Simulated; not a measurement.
## Settings and field gradients in ZrO2

Cell: a Materials Project structure (computed, not necessarily an observed phase), taken as it stands.

Space group Pnma (No. 62); a = 7.6661, b = 3.4478, c = 5.4258 Å.

```csv
site,Wyckoff,site symmetry,x,y,z
Zr,4c,.m.,0.8304,0.2500,0.1440
O5,4c,.m.,0.1100,0.2500,0.1084
O6,4c,.m.,0.3566,0.7500,0.1309
```

One atom of each set is listed.

Reference run. All values are calculated (DFT, PBE, plane waves and PAW, scalar-relativistic, 420 eV cutoff, Γ-centred 3×6×4 k-points, Fermi–Dirac smearing 0.02 eV), not measured.

It gives V_zz (10²¹ V/m²) O6 -1.47 (η 0.17), Zr -1.40 (η 0.13), among others. Each of these runs changes the input as listed (caps on SCF iterations aside):

A. hamiltonian.hubbard: not typed → {sites: [{species: Zr, l: d, u_eff: 6.0}], double_counting: fll}; accuracy: not typed → low
B. scf.occupations.method: fermi_dirac → gaussian; scf.occupations.width: 0.02 → 0.15

Problem. Which of these changes matter for the gradients?

Solution. 

| run | O6 V_zz (η) | Zr V_zz (η) | largest change of a gradient tensor, all atoms | note |
| --- | --- | --- | --- | --- |
| A | -2.02 (0.27) | -1.70 (0.13) | 0.56 | converged |
| B | -1.47 (0.17) | -1.40 (0.13) | 0.00 | converged |

Run A moves them most, on O6 (V_zz from -1.47 to -2.02).

Run A changes hamiltonian.hubbard, accuracy together, so the table can't tell their shares apart.

On the reference run: Without spin–orbit coupling (the program notes it for Zr) the gradients can shift by some per cent, and by up to a factor of two, as the program warns.

Time and hardware: 3 timed runs behind this (inputs of 12 atoms) took 15 to 21 s of wall time each, on one thread of Intel Xeon Platinum 8488C (Sapphire Rapids). Launch command: `dft run input.yaml --threads 1 --pin off --max-ram 2560MiB --backend cpu --events-out ev --progress --plain --runs-dir out`. The hosts were shared, and the program was a development build.
